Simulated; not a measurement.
# Structure optimisation: ytterbium, fcc

Method: DFT, r2SCAN, plane waves (500 eV) with PAW, scalar-relativistic. (PAW data from PBE, frozen cores regenerated.)

k-point mesh 10×10×10, Fermi-Dirac smearing 0.1 eV, no spin polarisation. Cell and atoms relax.

Starting structure:

```xyz
1
Lattice="0.0000 2.7431 2.7431 2.7431 0.0000 2.7431 2.7431 2.7431 0.0000" Properties=species:S:1:pos:R:3 pbc="T T T"
Yb    0.0000    0.0000    0.0000
```

Q: The pressure at the start is -2.3 GPa. By how much does the volume change?

A: From 41.28 to 35.55 Å³ per atom, -13.9 %. The final cell has a = 5.219 Å.

Q: How much energy does the relaxation gain?

A: 45.8 meV per atom.

Timing: the r2SCAN relaxation behind this needed 36 s (wall time) on one thread (processor not recorded). The program was a development build.
